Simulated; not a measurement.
Bands of Ba₂Fe₂S₂OF₂

```
Ba Fe S O F
1.0
    -2.06189    2.06189    9.54425
     2.06189   -2.06189    9.54425
     2.06189    2.06189   -9.54425
Ba Fe S O F
2 2 2 1 2
Cartesian
  0.0000 0.0000 12.7112
  0.0000 0.0000 6.3773
  2.0619 0.0000 0.0000
  0.0000 2.0619 0.0000
  0.0000 0.0000 1.6626
  0.0000 0.0000 17.4259
  0.0000 0.0000 9.5442
  2.0619 0.0000 4.7721
  0.0000 2.0619 4.7721
```

Atom numbers follow the list: Ba1, Ba2, Fe3, Fe4, S5, S6, O7, F8, F9.

The conventional cell has a = 4.124 Å, b = 4.124 Å, c = 19.088 Å, α = 90.00°, β = 90.00°, γ = 90.00°. Ba (atom 1) is surrounded by 4 F at 2.61 Å. Around Fe (atom 3) lie 2 O at 2.06 Å. Around S (atom 5) lie 4 Fe at 2.65 Å. Around O (atom 7) lie 4 Fe at 2.06 Å. F (atom 8) has 4 Ba at 2.61 Å and 4 F at 2.92 Å as nearest neighbours.

The cell is COD entry 4107935, as deposited and not checked against the literature; nothing was relaxed.

Semilocal functionals without U often leave such compounds metallic or with too small a gap, and the real magnetic order may differ.

The magnetic state is the one reached from the start moments; no search over orders was made, so it needn't be the ground state.

No spin–orbit coupling, which matters for the heavy atoms here.

Computed with an electronic-structure code, DFT, r2SCAN, all-electron LAPW, scalar-relativistic.

Numerical set-up: a Γ-centred 12×12×12 k mesh, Fermi–Dirac smearing of 0.08 eV, basis error target 1 meV/atom, spin-polarised from start moments Fe3 3, Fe4 3 μB, ending with a cell moment of 8.00 μB.

Points in fractions of the reciprocal vectors of this cell: Γ (0, 0, 0), X (0, 0, 0.5), P (0.25, 0.25, 0.25), N (0, 0.5, 0), M (0.5, 0.5, -0.5), S (0.262, 0.738, -0.262), S0 (-0.262, 0.262, 0.262). The path joins them by straight lines in the order Γ–X–P–N–Γ–M–S–S0–Γ; legs that retrace an earlier one aren't tabulated. Energies are in eV from the Fermi level.

Is there a gap?

none: bands cross the Fermi level, a metal.

List the levels between -14 and 7 eV at the symmetry points.


Γ spin-up: -13.82, -13.51, -12.72 (×2), -12.49 (×2), -12.09, -12.05, -5.70 (×2), -5.69, -5.58, -5.54, -5.49 (×2), -4.95 (×2), -4.82, -4.73 (×2), -4.44, -3.86 (×2), -3.77, -3.20, -3.11, -2.58, -2.34 (×2), -2.02, -1.89, -0.95 (×2), 2.33, 2.64, 3.04, 4.68, 4.78, 5.51, 5.83, 6.18, 6.24, 6.59, 6.84 (×2)
Γ spin-down: -13.58, -13.34, -12.71 (×2), -12.48 (×2), -12.04, -11.92, -5.69, -5.67 (×2), -5.57, -5.03 (×2), -4.83, -4.69 (×2), -3.89, -2.82 (×2), -2.03 (×2), -1.60, -0.56 (×2), -0.29, 1.24, 1.39 (×2), 2.12, 2.17, 2.41, 2.83 (×2), 3.37, 3.68, 4.78, 5.03, 5.77, 5.94, 6.27, 6.89
X spin-up: -13.17, -13.10, -13.10, -12.88, -12.80, -12.78, -12.71, -12.70, -7.69, -7.69, -6.14, -5.67, -5.50, -5.38, -5.23, -5.09, -4.88, -4.69 (×2), -4.39, -4.07, -3.76, -3.55, -3.53, -3.46, -3.45, -3.44, -2.45 (×2), -2.09, -0.87, -0.42, -0.42, 4.31, 4.64, 5.45, 5.72, 5.92, 6.12, 6.61, 6.67
X spin-down: -13.09, -13.08, -12.91, -12.83, -12.76, -12.69, -12.68, -12.49, -6.66, -6.64, -5.70, -5.66, -5.08, -5.04, -4.68 (×2), -4.25, -3.90, -3.72, -3.66, -3.32, -3.25, -2.42, -0.40 (×2), 1.58 (×2), 1.80, 2.11, 2.17, 2.96, 3.02 (×2), 4.47, 4.88, 5.68, 6.17 (×2), 6.89, 6.93
P spin-up: -13.17, -13.10 (×2), -12.86, -12.83, -12.76, -12.71 (×2), -7.69 (×2), -6.14, -5.66, -5.52, -5.33 (×2), -4.96 (×2), -4.69 (×2), -4.40, -4.07, -3.76, -3.55, -3.50 (×2), -3.44 (×2), -2.45 (×2), -2.09, -0.87, -0.42 (×2), 4.43, 4.46, 5.57, 5.79 (×2), 6.37 (×2), 6.55
P spin-down: -13.08 (×2), -12.92, -12.81, -12.78, -12.69 (×2), -12.49, -6.65 (×2), -5.73, -5.63, -5.06 (×2), -4.68 (×2), -4.26, -3.89, -3.69 (×2), -3.28 (×2), -2.43, -0.40 (×2), 1.58 (×2), 1.80, 2.11, 2.17, 2.96, 3.02 (×2), 4.58, 4.71, 5.83, 6.17 (×2), 6.80, 7.00 (×2)
N spin-up: -13.76, -12.72, -12.67, -12.52 (×2), -12.27, -11.95, -7.19, -5.99, -5.86, -5.48, -5.45, -5.32, -5.28, -5.28, -4.96, -4.77, -4.74, -4.74, -4.51, -4.13, -4.03, -3.14, -2.99, -2.87, -2.79, -2.54, -2.52, -2.40, -1.22, -1.17, -0.79, 2.98, 3.65, 4.20, 4.44, 5.04, 5.78, 5.80, 5.85, 5.94, 5.96, 6.12
N spin-down: -13.84, -13.61, -12.71, -12.65, -12.51 (×2), -12.17, -11.77, -6.06, -5.45 (×2), -5.29, -5.27, -5.24, -5.12, -4.92, -4.47, -4.22, -3.83, -2.97, -2.79, -2.45, -1.94, -0.37, -0.24, 0.88, 0.96, 1.51, 1.66, 2.02, 2.57, 2.58, 2.62, 3.48, 3.89, 4.50, 4.90, 5.38, 5.99, 6.11, 6.22, 6.25 (×2), 6.66
M spin-up: -13.85, -13.43, -12.72 (×2), -12.49 (×2), -12.28, -11.90, -5.98, -5.74 (×2), -5.69, -5.40 (×2), -5.05 (×2), -5.03, -4.82, -4.67 (×2), -4.43, -3.86 (×2), -3.78, -3.20, -3.11, -2.58, -2.35 (×2), -2.13, -1.97, -0.94 (×2), 2.24, 2.86, 3.48, 4.14, 4.85, 5.39, 5.60, 5.82, 6.19, 6.80 (×2), 6.99
M spin-down: -13.63, -13.25, -12.71 (×2), -12.48 (×2), -12.21, -11.78, -5.77, -5.69 (×3), -4.95 (×2), -4.75 (×2), -4.48, -3.88, -2.81 (×2), -2.04 (×2), -1.84, -0.58, -0.56, -0.33, 1.24, 1.39 (×2), 2.14, 2.17, 2.84 (×2), 2.86, 2.97, 4.18, 4.52, 5.04, 5.48, 5.89, 6.34, 6.50
S spin-up: -13.76, -12.71, -12.68, -12.53, -12.52, -12.28, -11.96, -7.18, -5.99, -5.85, -5.50, -5.45, -5.34, -5.30, -5.26, -4.90, -4.81, -4.75, -4.74, -4.51, -4.13, -4.04, -3.14, -2.99, -2.87, -2.79, -2.53, -2.52, -2.40, -1.21, -1.17, -0.79, 3.00, 3.60, 4.27, 4.43, 5.05, 5.61, 5.73, 5.84, 6.00, 6.02, 6.23
S spin-down: -13.84, -13.60, -12.69, -12.67, -12.52, -12.51, -12.17, -11.77, -6.06, -5.46, -5.44, -5.32, -5.24, -5.21, -5.15, -4.92, -4.47, -4.21, -3.84, -2.97, -2.79, -2.47, -1.93, -0.37, -0.24, 0.87, 0.96, 1.52, 1.66, 2.01, 2.57, 2.58, 2.61, 3.50, 3.84, 4.58, 4.89, 5.40, 6.02, 6.06, 6.11, 6.32, 6.33, 6.58
S0 spin-up: -13.76, -12.71, -12.68, -12.53, -12.52, -12.28, -11.96, -7.18, -5.99, -5.85, -5.50, -5.45, -5.34, -5.30, -5.26, -4.90, -4.81, -4.75, -4.74, -4.51, -4.13, -4.04, -3.14, -2.99, -2.87, -2.79, -2.53, -2.52, -2.40, -1.21, -1.17, -0.79, 3.00, 3.60, 4.27, 4.43, 5.05, 5.61, 5.73, 5.84, 6.00, 6.02, 6.23
S0 spin-down: -13.84, -13.60, -12.69, -12.67, -12.52, -12.51, -12.17, -11.77, -6.06, -5.46, -5.44, -5.32, -5.24, -5.21, -5.15, -4.92, -4.47, -4.21, -3.84, -2.97, -2.79, -2.47, -1.93, -0.37, -0.24, 0.87, 0.96, 1.52, 1.66, 2.01, 2.57, 2.58, 2.61, 3.50, 3.84, 4.58, 4.89, 5.40, 6.02, 6.06, 6.11, 6.32, 6.33, 6.58

Cost: the run behind this (9 atoms in its input) took 10 min on 4 threads of Intel Xeon 6975P-C (Granite Rapids), with a peak memory of 8.7 GiB. Launch command: `dft run input.yaml --threads 4 --pin off --max-ram 16384MiB --backend cpu --events-out ev --progress --plain --runs-dir out`. The host was shared, and the program was a development build.
